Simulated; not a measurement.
# ZrSiO4 (I4_1/amd): Sc in place of Zr, part 3 of 4

What happens around Sc in place of Zr in ZrSiO4 (I4_1/amd)? The defect sits in a supercell of 36 host atoms, whose cell is held, in several charge states.

DFT PBE, scalar-relativistic, plane waves, PAW. Earlier steps stand in the parts before.

**5. Charge 0, atoms relaxed**

The input, input.yaml:

```yaml
crystal:
  lattice:
    - [-6.6775195709, 0.0, 0.0]
    - [0.0, -6.6775195709, 0.0]
    - [3.3387597855, 3.3387597855, 9.03521189]
  atoms:
    - { symbol: Sc, position: [0.6666666667, 0.6666666667, 0.3333333333], spin: 0.111 }
    - { symbol: Zr, position: [0.0, 0.0, 0.0] }
    - { symbol: Zr, position: [0.3333333333, 0.3333333333, 0.6666666667] }
    - { symbol: Zr, position: [0.75, 0.25, 0.5] }
    - { symbol: Zr, position: [0.0833333333, 0.5833333333, 0.1666666667] }
    - { symbol: Zr, position: [0.4166666667, 0.9166666667, 0.8333333333] }
    - { symbol: Si, position: [0.8333333333, 0.8333333333, 0.6666666667] }
    - { symbol: Si, position: [0.1666666667, 0.1666666667, 0.3333333333] }
    - { symbol: Si, position: [0.5, 0.5, 0.0] }
    - { symbol: Si, position: [0.25, 0.75, 0.5] }
    - { symbol: Si, position: [0.5833333333, 0.0833333333, 0.1666666667] }
    - { symbol: Si, position: [0.9166666667, 0.4166666667, 0.8333333333] }
    - { symbol: O, position: [0.1065550169, 0.2903149148, 0.2131100337] }
    - { symbol: O, position: [0.4398883502, 0.6236482481, 0.8797767004] }
    - { symbol: O, position: [0.7732216835, 0.9569815814, 0.5464433671], spin: 0.111 }
    - { symbol: O, position: [0.0061284523, 0.6898883502, 0.3797767004], spin: 0.111 }
    - { symbol: O, position: [0.3394617856, 0.0232216835, 0.0464433671] }
    - { symbol: O, position: [0.672795119, 0.3565550169, 0.7131100337] }
    - { symbol: O, position: [0.3736482481, 0.6898883502, 0.3797767004], spin: 0.111 }
    - { symbol: O, position: [0.7069815814, 0.0232216835, 0.0464433671] }
    - { symbol: O, position: [0.0403149148, 0.3565550169, 0.7131100337] }
    - { symbol: O, position: [0.7732216835, 0.5894617856, 0.5464433671], spin: 0.111 }
    - { symbol: O, position: [0.1065550169, 0.922795119, 0.2131100337] }
    - { symbol: O, position: [0.4398883502, 0.2561284523, 0.8797767004] }
    - { symbol: O, position: [0.4105382144, 0.2267783165, 0.4535566329] }
    - { symbol: O, position: [0.7438715477, 0.5601116498, 0.1202232996], spin: 0.111 }
    - { symbol: O, position: [0.077204881, 0.8934449831, 0.7868899663] }
    - { symbol: O, position: [0.3101116498, 0.6263517519, 0.6202232996] }
    - { symbol: O, position: [0.6434449831, 0.9596850852, 0.2868899663], spin: 0.111 }
    - { symbol: O, position: [0.9767783165, 0.2930184186, 0.9535566329] }
    - { symbol: O, position: [0.3101116498, 0.9938715477, 0.6202232996] }
    - { symbol: O, position: [0.6434449831, 0.327204881, 0.2868899663], spin: 0.111 }
    - { symbol: O, position: [0.9767783165, 0.6605382144, 0.9535566329] }
    - { symbol: O, position: [0.7096850852, 0.8934449831, 0.7868899663] }
    - { symbol: O, position: [0.0430184186, 0.2267783165, 0.4535566329] }
    - { symbol: O, position: [0.3763517519, 0.5601116498, 0.1202232996], spin: 0.111 }
  host:
    lattice:
      - [-3.3387597855, 3.3387597855, 3.0117372967]
      - [3.3387597855, -3.3387597855, 3.0117372967]
      - [3.3387597855, 3.3387597855, -3.0117372967]
    atoms:
      - { symbol: Zr, position: [0.0, 0.0, 0.0] }
      - { symbol: Zr, position: [0.75, 0.25, 0.5] }
      - { symbol: Si, position: [0.5, 0.5, 0.0] }
      - { symbol: Si, position: [0.25, 0.75, 0.5] }
      - { symbol: O, position: [0.1359051527, 0.3196650506, 0.8162401021] }
      - { symbol: O, position: [0.0696650506, 0.7534249485, 0.6837598979] }
      - { symbol: O, position: [0.0696650506, 0.3859051527, 0.3162401021] }
      - { symbol: O, position: [0.5034249485, 0.3196650506, 0.1837598979] }
      - { symbol: O, position: [0.6803349494, 0.4965750515, 0.8162401021] }
      - { symbol: O, position: [0.6140948473, 0.9303349494, 0.6837598979] }
      - { symbol: O, position: [0.2465750515, 0.9303349494, 0.3162401021] }
      - { symbol: O, position: [0.6803349494, 0.8640948473, 0.1837598979] }
basis:
  ecutwfc: 420
  xc_grid: 2
kpoints:
  mp_grid: { grid: [2, 2, 2], shift: [0.0, 0.0, 0.0] }
hamiltonian:
  xc: pbe
scf:
  occupations: { method: gaussian, width: 0.02 }
  lower_state_search: "off"
output:
  forces: true
  stress: false
  eigenvalues: true
  populations: true
  charged_corrections:
    defect_position: [0.66666667, 0.66666667, 0.33333333]
    epsilon: [[13.9361, 0.0, 0.0], [0.0, 13.9361, 0.0], [0.0, 0.0, 12.8342]]
  write_density: true
  write_potential: true
  elf: true
  volumetric_format: npy
magnetization:
  spin_polarized: true
relax:
  adjacent_minimum: "off"
  f_tol: 0.03
  max_steps: 40
```

Started as:

```bash
dft run input.yaml --threads 8 --pin off --max-ram 16384MiB --backend cpu --events-out ev --progress --plain --runs-dir out
```

The log of the run (excerpt; [...] marks lines left out):

```text
Warning: RAYON_NUM_THREADS=8 ignored (pool sized by the plan → 8); use --threads N
[...]
Pseudopotentials: kind: paw
Pseudopotential: Sc, paw, valence charge 11, recommended cutoff 420 eV (normal), Sc.paw
Pseudopotential: Zr, paw, valence charge 12, recommended cutoff 420 eV (normal), Zr.paw
Pseudopotential: Si, paw, valence charge 4, recommended cutoff 420 eV (normal), Si.paw
Pseudopotential: O, paw, valence charge 6, recommended cutoff 420 eV (normal), O.paw
[...]
Starting moments: Σ|m| = 0.999 μB on 9 of 36 sites; this step starts from the density that it was given
[...]
spin=Collinear: Kerker preconditioning applied to the charge; magnetization (m = ρ↑ − ρ↓) channel mixes plain (no charge-response kernel on spin).
[...]
SCF iter   5: F=—  HF=-40538.494699 eV  |F-HF|=—  |Δ(HF+E_count)|=   2.69e-5  Δρ=4.66e-5 (↑4.66e-5 ↓4.66e-5)  dr2=8.74e-5  dr2_m=2.69e-7  M=0.249 μB ∫|m|=0.280 μB  β_m=0.73  ethr=8.43e-8  ⟨swp⟩=2.0  Hψ=1602  notcnv=0  defer=238
```

**6. The log goes on: Sc_Zr, charge +0, atoms relaxed at the host's cell**

The log, continued (excerpt; [...] marks lines left out):

```text
SCF iter   6: F=-40538.494669 eV  HF=-40538.494688 eV  |F-HF|=1.90e-5  |Δ(HF+E_count)|=   1.16e-5  Δρ=2.08e-5 (↑2.08e-5 ↓1.79e-5)  dr2=2.44e-5  dr2_m=5.45e-8  M=0.249 μB ∫|m|=0.280 μB  ethr=2.16e-8  ⟨swp⟩=15.5  Hψ=10072  notcnv=0
[...]
relax step   2: F+E_penalty+E_count = -40538.49466853 eV  Δ(F+E_penalty+E_count) = -6.200e-2 eV  max|allowed force component| = 6.358e-1 eV/Å  Δτ_max = 0.0232 Å  (6 SCF iters, dr2 threshold 5.15e-5 eV, accepted)
[...]
  atom   2  Zr    -0.00000000    -0.00000000    -0.00138237
  atom   3  Zr     0.00000000     0.00000000     0.00138237
  atom   4  Zr    -0.00000000    -0.00000000    -0.00039285
  atom   5  Zr     0.00000000     0.00000000     0.00039285
  atom   6  Zr    -0.00000000    -0.00000000    -0.00000000
  atom   7  Si    -0.00000000    -0.00000000    -0.00797051
  atom   8  Si     0.00000000     0.00000000     0.00000000
[...]
--- Band table (eV; the first three rows and the last of 8) ---
[...]
```

**7. The log goes on: Sc_Zr, charge +0, atoms relaxed at the host's cell**

Output, continued:

```text
  k-point 1 ↑: bands = ["-40.3653", "-40.3588", "-40.3470", "-40.2264", "-40.2261", "-40.0960", "-18.7421", "-18.7397", "-18.7397", "-18.6036", "-18.6036", "-18.5588", "-18.5588", "-18.4884", "-18.4733", "-18.4534", "-18.3330", "-18.3310", "-18.3310", "-18.3308", "-18.3027", "-18.3027", "-18.2720", "-18.2720", "-11.1829", "-11.1382", "-10.9552", "-10.9019", "-10.5913", "-10.5525", "-9.9205", "-9.8976", "-9.6934", "-9.6875", "-9.6469", "-9.5728", "-9.2890", "-9.2890", "-9.2332", "-9.2332", "-9.2036", "-9.2036", "-9.1242", "-9.1242", "-8.9889", "-8.9889", "-8.9639", "-8.9639", "0.5558", "0.5907", "0.6611", "0.6952", "0.9315", "1.0976", "2.1396", "2.2060", "2.5293", "2.6036", "2.7060", "2.7249", "2.7249", "2.7413", "2.7413", "2.9357", "3.0641", "3.0641", "3.7602", "3.9454", "3.9647", "3.9934", "4.2101", "4.2101", "4.2422", "4.2471", "4.2471", "4.2561", "4.4220", "4.4220", "4.6202", "4.6202", "4.6789", "4.7332", "4.9184", "4.9998", "4.9998", "5.0591", "5.0591", "5.2147", "5.2353", "5.2353", "5.4063", "5.4063", "5.5674", "5.6659", "5.7123", "5.8158", "5.9244", "6.0054", "6.0054", "6.0220", "6.1088", "6.1168", "6.3656", "6.3656", "6.4328", "6.5007", "6.5234", "6.5234", "6.6164", "6.6164", "6.6225", "6.6225", "6.6551", "6.7660", "7.0803", "7.0803", "7.2594", "7.2594", "7.3947", "7.4060", "12.2383", "12.4284", "12.7223", "12.7366", "12.7740", "12.7740", "12.8014", "12.8566", "12.8566", "12.9269", "13.0842", "13.0897", "13.0897", "13.1253", "13.2918", "13.3305", "13.5410", "13.5575", "13.9174", "13.9174", "14.1715", "14.1784", "14.1784", "14.2930", "14.2930", "14.4676", "14.5493", "14.6242", "14.7610", "14.8392", "14.8852", "14.9139", "16.8077", "16.8077", "16.8693", "16.8693"]
  k-point 2 ↑: bands = ["-40.3627", "-40.3588", "-40.3493", "-40.2265", "-40.2261", "-40.0961", "-18.7481", "-18.7396", "-18.7295", "-18.6027", "-18.5595", "-18.5567", "-18.5526", "-18.5160", "-18.5124", "-18.3880", "-18.3850", "-18.3300", "-18.3226", "-18.3206", "-18.3161", "-18.3038", "-18.2964", "-18.2722", "-11.1233", "-11.0058", "-10.7440", "-10.6458", "-10.6312", "-10.5729", "-9.9724", "-9.7439", "-9.6682", "-9.6518", "-9.5298", "-9.4936", "-9.4848", "-9.4633", "-9.4279", "-9.3928", "-9.2730", "-9.2363", "-9.2093", "-9.1815", "-9.1430", "-9.1013", "-8.9974", "-8.9743", "0.5718", "0.6404", "0.9442", "1.4478", "1.6096", "1.6634", "2.3778", "2.4391", "2.5576", "2.5626", "2.6656", "2.7259", "2.7876", "2.8347", "2.9798", "3.0511", "3.1174", "3.1789", "3.3953", "3.4447", "3.4792", "3.5656", "4.0063", "4.0197", "4.0784", "4.1298", "4.2021", "4.2955", "4.4211", "4.4754", "4.4943", "4.5184", "4.7740", "4.8422", "4.8561", "4.8994", "4.9555", "4.9914", "5.1206", "5.1558", "5.1847", "5.2039", "5.3998", "5.4507", "5.5099", "5.5188", "5.5557", "5.6137", "5.7517", "5.9351", "6.0051", "6.0396", "6.1849", "6.1908", "6.2524", "6.3441", "6.4139", "6.4376", "6.4500", "6.5496", "6.5772", "6.6047", "6.6704", "6.6761", "6.7172", "6.7681", "6.8168", "6.9117", "7.0773", "7.1276", "7.2270", "7.3000", "12.1816", "12.2454", "12.3676", "12.3895", "12.4586", "12.6356", "12.8077", "12.8709", "12.9293", "13.0139", "13.0497", "13.1317", "13.2040", "13.2634", "13.2846", "13.5344", "13.5373", "13.7547", "14.0278", "14.0540", "14.0717", "14.1110", "14.1114", "14.3935", "14.3953", "14.6276", "14.7327", "15.0320", "15.1786", "15.2534", "15.8184", "15.9325", "16.0733", "16.7502", "16.8009", "16.8602"]
  k-point 3 ↓: bands = ["-40.3589", "-40.3589", "-40.3542", "-40.2271", "-40.2271", "-40.0977", "-18.7555", "-18.7307", "-18.7306", "-18.5835", "-18.5745", "-18.5700", "-18.5155", "-18.5078", "-18.4736", "-18.4294", "-18.4250", "-18.3491", "-18.3292", "-18.3134", "-18.3047", "-18.3044", "-18.2907", "-18.2900", "-10.8434", "-10.8107", "-10.6431", "-10.6007", "-10.5679", "-10.5609", "-9.7814", "-9.7465", "-9.6953", "-9.5898", "-9.4964", "-9.4625", "-9.4498", "-9.4460", "-9.4368", "-9.4315", "-9.4195", "-9.4006", "-9.4004", "-9.3574", "-9.1829", "-9.1725", "-9.1008", "-9.0373", "1.4043", "1.4484", "1.5583", "1.5856", "1.5916", "1.6139", "2.6060", "2.6536", "2.7123", "2.7465", "2.8094", "2.8482", "2.8676", "2.9119", "3.0172", "3.0505", "3.0752", "3.1490", "3.1694", "3.1825", "3.2943", "3.3858", "3.5402", "3.5923", "4.0223", "4.0346", "4.0695", "4.0911", "4.1601", "4.3262", "4.7122", "4.7316", "4.7678", "4.7979", "4.8083", "4.9021", "4.9304", "4.9372", "4.9699", "4.9840", "4.9894", "5.4167", "5.4477", "5.5101", "5.5125", "5.6626", "5.7015", "5.7050", "5.8585", "5.8768", "5.9104", "6.0855", "6.1481", "6.1614", "6.2720", "6.3072", "6.3439", "6.4039", "6.4125", "6.4474", "6.4644", "6.5434", "6.5895", "6.6278", "6.6511", "6.7336", "6.8280", "6.8663", "6.9656", "7.0232", "7.0370", "7.0494", "12.0346", "12.0367", "12.0576", "12.1289", "12.1608", "12.4791", "12.9947", "13.0038", "13.0205", "13.0600", "13.1289", "13.1325", "13.1326", "13.2079", "13.3344", "13.4339", "13.4364", "13.5745", "14.1104", "14.3066", "14.3354", "14.3471", "14.4063", "14.4172", "14.6744", "15.4874", "15.5152", "15.5856", "15.5950", "15.7094", "15.9865", "16.0207", "16.3961", "16.4072", "16.4130", "16.4722"]
--- Relaxed structure (5 steps of the walk, 5 accepted, 0 SCFs on fresh bases) ---
  F+E_penalty+E_count = -40538.52350522 eV   max|allowed force component| = 7.971e-3 eV/Å
  atoms:
    - { symbol: Sc, position: [0.6666666666666666, 0.6666666666666666, 0.33333333333333337] }
    - { symbol: Zr, position: [-0.0002188015206412703, -0.00021880152064127564, -0.00043760304128254206] }
    - { symbol: Zr, position: [0.3335521348539746, 0.3335521348539746, 0.6671042697079492] }
    - { symbol: Zr, position: [0.7489103263916288, 0.24891032639162866, 0.4978206527832573] }
    - { symbol: Zr, position: [0.08442300694170472, 0.5844230069417047, 0.16884601388340945] }
    - { symbol: Zr, position: [0.41666666666666663, 0.9166666666666666, 0.8333333333333334] }
    - { symbol: Si, position: [0.8327961882645208, 0.8327961882645208, 0.6655923765290419] }
    - { symbol: Si, position: [0.16666666666666666, 0.16666666666666666, 0.3333333333333333] }
    - { symbol: Si, position: [0.5005371450688124, 0.5005371450688124, 0.0010742901376247823] }
    - { symbol: Si, position: [0.24942161155936796, 0.7494216115593679, 0.49884322311873586] }
    - { symbol: Si, position: [0.5839117217739653, 0.08391172177396546, 0.1678234435479309] }
    - { symbol: Si, position: [0.9166666666666666, 0.41666666666666663, 0.8333333333333334] }
    - { symbol: O, position: [0.1065445871728603, 0.2898506651633982, 0.2130891743457206] }
    - { symbol: O, position: [0.4398669761506424, 0.623888266277514, 0.8797339523012847] }
    - { symbol: O, position: [0.7755239215790338, 0.9634882969315954, 0.5510478431580675] }
    - { symbol: O, position: [0.006009222397526048, 0.6899925551437416, 0.3799851102874833] }
    - { symbol: O, position: [0.33953145306337884, 0.023244888938854024, 0.046489777877708055] }
    - { symbol: O, position: [0.6721210865256668, 0.3572417027246937, 0.7144834054493874] }
    - { symbol: O, position: [0.3739758878899573, 0.6899925551437416, 0.37998511028748333] }
    - { symbol: O, position: [0.7069583248143293, 0.023244888938854024, 0.046489777877708055] }
    - { symbol: O, position: [0.04236231892372033, 0.35724170272469363, 0.7144834054493874] }
    - { symbol: O, position: [0.7755239215790337, 0.5875595462264718, 0.5510478431580673] }
    - { symbol: O, position: [0.1065445871728603, 0.9232385091823223, 0.2130891743457206] }
    - { symbol: O, position: [0.43986697615064235, 0.2558456860237708, 0.8797339523012847] }
    - { symbol: O, position: [0.410094824151011, 0.2267887461604731, 0.45357749232094613] }
    - { symbol: O, position: [0.7457737871068612, 0.5578094117542997, 0.1156188235085992] }
    - { symbol: O, position: [0.07748764730956254, 0.8934663571826911, 0.7869327143653819] }
    - { symbol: O, position: [0.31008844439447925, 0.6263750085190043, 0.6201768887889586] }
    - { symbol: O, position: [0.6433407781895917, 0.9593574454433761, 0.2866815563791834] }
    - { symbol: O, position: [0.9760916306086398, 0.29097101440961304, 0.9521832612172797] }
    - { symbol: O, position: [0.3100884443944793, 0.9938018802699546, 0.6201768887889586] }
    - { symbol: O, position: [0.6433407781895917, 0.32732411093580727, 0.2866815563791834] }
    - { symbol: O, position: [0.9760916306086396, 0.6612122468076664, 0.9521832612172794] }
    - { symbol: O, position: [0.7094450670558193, 0.893466357182691, 0.7869327143653818] }
    - { symbol: O, position: [0.043482668169935124, 0.226788746160473, 0.453577492320946] }
    - { symbol: O, position: [0.3698450364017378, 0.5578094117542997, 0.1156188235085992] }
--- Löwdin populations: 36 sites ---
  site symbol       q [e]    m [muB]
     0     Sc      9.6814    -0.0036
     1     Zr     10.4289    -0.0012
     2     Zr     10.4289    -0.0012
     3     Zr     10.4276    -0.0030
     4     Zr     10.4276    -0.0030
     5     Zr     10.4298    -0.0018
     6     Si      2.3528    -0.0020
     7     Si      2.3422    -0.0005
     8     Si      2.3528    -0.0020
     9     Si      2.3536    -0.0013
    10     Si      2.3536    -0.0013
    11     Si      2.3449    -0.0010
    12      O      6.7122     0.0042
    13      O      6.7119     0.0093
    14      O      6.7224     0.0238
    15      O      6.7207     0.0173
    16      O      6.7136     0.0044
    17      O      6.7142     0.0080
    18      O      6.7207     0.0173
    19      O      6.7136     0.0044
    20      O      6.7142     0.0080
    21      O      6.7224     0.0238
    22      O      6.7122     0.0042
    23      O      6.7119     0.0093
    24      O      6.7122     0.0042
    25      O      6.7224     0.0238
    26      O      6.7119     0.0093
    27      O      6.7136     0.0044
    28      O      6.7207     0.0173
    29      O      6.7142     0.0080
    30      O      6.7136     0.0044
    31      O      6.7207     0.0173
    32      O      6.7142     0.0080
    33      O      6.7119     0.0093
    34      O      6.7122     0.0042
    35      O      6.7224     0.0238
  spilling = 0.007933 (of n_electrons = 239.000000)
```

Wall time 38 s (8 threads of Arm Neoverse V2, shared host); peak memory 2.2 GiB.

The steps of the relaxation:

| step | energy from step 1 (eV/cell) | largest force component (eV/Å) |
| --- | --- | --- |
| 1 | 0.0000 | 0.9082 |
| 2 | -0.0620 | 0.6358 |
| 3 | -0.0883 | 0.1344 |
| 4 | -0.0895 | 0.0598 |
| 5 | -0.0908 | 0.0080 |

Step 1 is the start.

The largest move, 0.05 Å, is shared by several atoms, O22 among them.

It ends with free energy -40538.524 eV, no gap on the mesh, cell moment 0.24 μB.

Density in a lattice plane of the grid's cell (edges 6.68 and 10.19 Å, at 0.249 of the third edge), which holds Zr and O.

Ten even steps from ' ' (0.03 e/Å³) to '@' (6.42 e/Å³):
```
%%::          ....          ..##
--          --@@**..        ..==
          ..++%%--              
            ....                
                                
....      ::::..    ....        
..      ::++==..    ....        
        ::--..                  
                      ::++++..  
::**--      --**::  ..++++++..  
%%@@--    ::%%@@::  ::++++::  ..
--::..    ::--::      ..      ..
                                
    ....          ..--::        
  ::==::          ::==::        
..##%%::          ....          
..--::                          
                                
                                
::..                          ..
```
Columns run along the first of these edges and rows up along the second, over one cell in 16 and 20 even steps from the bottom left corner. Atoms in the plane (fractional): Zr at (0.75, 0.50), O at (0.44, 0.88), O at (0.41, 0.45), O at (0.04, 0.45).

ELF in the same plane.

Ten even steps from '0' (0.01) to '9' (0.85):
```
7960026887200598
9820179589400699
5100399797100377
1210168861022122
7762012102676313
9981378407997216
9832899507984017
3102886101312312
2662113751189970
9896169893671864
7594386692799829
9982699960243038
5511255202554104
1587410038887200
7999710179997101
9879600159962004
9997100023310005
3320000000000001
2210000000000001
9961000231000169
```
Columns run along the first of these edges and rows up along the second, over one cell in 16 and 20 even steps from the bottom left corner. Atoms in the plane (fractional): Zr at (0.75, 0.50), O at (0.44, 0.88), O at (0.41, 0.45), O at (0.04, 0.45).

Both are smooth fields of the valence electrons: close to the nuclei they are not physical.

Spin density (up less down) in a lattice plane of the grid's cell (edges 6.68 and 10.19 Å, at 0.249 of the third edge), which holds Zr and O.

Ten even steps from ' ' (0.00 e/Å³) to '@' (0.01 e/Å³):
```
**::          ....          ::**
::..      ..**%%@@::        ::--
          ..##**==              
            ....                
  ..                  ..        
::::                ..::        
..                              
                                
                                
  ....      ....                
--==..      --==                
..          ....                
                    ..::..      
                  ..##**..      
  ..              ......        
..====..            ..          
  ....                          
                                
                                
                                
```
Columns run along the first of these edges and rows up along the second, over one cell in 16 and 20 even steps from the bottom left corner. Atoms in the plane (fractional): Zr at (0.75, 0.50), O at (0.44, 0.88), O at (0.41, 0.45), O at (0.04, 0.45).

Outside the cores ELF peaks at 0.87 in the shell around O, 0.7 Å from O; 0.86 on the O–Si line, 0.7 Å from O; 0.85 beside O, off the lines to its neighbours, 0.7 Å from O.

(Continued in part 4 of 4.)
